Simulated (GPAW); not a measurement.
Crystal: HfPbO3.

```
CELL_PARAMETERS angstrom
4.15548 0.00000 0.00000
0.00000 4.15548 0.00000
0.00000 0.00000 4.15548
ATOMIC_POSITIONS crystal
Pb 0.00000 0.00000 0.00000
Hf 0.50000 0.50000 0.50000
O 0.50000 0.50000 0.00000
O 0.50000 0.00000 0.50000
O 0.00000 0.50000 0.50000
```

The cell comes from a database or a generator and needn't be the stable form of this composition.

Base run:

```yaml
Program: GPAW 26.7.0
Functional: PBEsol
Potentials_or_basis: PAW data sets generated in the run's folder for this functional
Cutoff: 800 eV
Basis: pw
k_mesh: 7 × 7 × 7
Occupations: fermi-dirac, width 0.05 eV
Spin: no spin polarisation
Hubbard_terms: Hf d U = 8 eV
```

Its results: pressure 6.7 GPa.

Q: The run is repeated on the same cell with these changes: hubbard terms from Hf d U = 8 eV to Hf d U = 4 eV. What comes out?

A: Pressure 1.0 GPa.

Not every run made on this cell is shown here.

Of two timed runs behind this (PBEsol+U band structure; inputs of 5 atoms), the shorter needed 3.6 min of wall time and the longer 3.7 min, on one thread of Arm Neoverse V2. The hosts were shared, so the times are rough.
